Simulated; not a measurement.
Here is a calculation.

File input.yaml:

```yaml
crystal:
  lattice:
    - [1.58090606, -4.24111568, 0.0]
    - [1.58090606, 4.24111568, 0.0]
    - [0.0, 0.0, 3.0951265]
  atoms:
    - { symbol: W, position: [0.14461477, 0.85538523, 0.25] }
    - { symbol: W, position: [0.85538523, 0.14461477, 0.75] }
    - { symbol: B, position: [0.43897816, 0.56102184, 0.25] }
    - { symbol: B, position: [0.56102184, 0.43897816, 0.75] }
hamiltonian:
  xc: pbesol
  pseudopotentials: { kind: paw }
kpoints:
  mp_grid: { grid: [8, 8, 8] }
scf:
  occupations: { method: fermi_dirac, width: 0.05 }
phonons:
  method: dfpt
```

Potentials or basis: built-in PAW.

Run with:

```bash
$ dft run input.yaml --threads 2 --pin off --max-ram 5632MiB --backend cpu --events-out ev --progress --plain --runs-dir out
```

Task: Predict the highest phonon frequency at Γ.

Result: 676 cm⁻¹.

Task: Estimate the band gap on the k mesh.

Result: None (metal or under the smearing width).

Phonon frequencies in cm⁻¹ (negative: imaginary):
| q point | frequencies |
| --- | --- |
| (0.000, 0.000, 0.000) | 0 0 0 160 166 191 475 491 555 559 581 676 |

 Spin-orbit coupling is left out, which matters for the levels of W.

The PBEsol phonon run behind this took 33 s of wall time on 2 threads of Arm Neoverse V1, with a peak memory of 0.61 GiB. The host was shared with other jobs. The program was a development build.
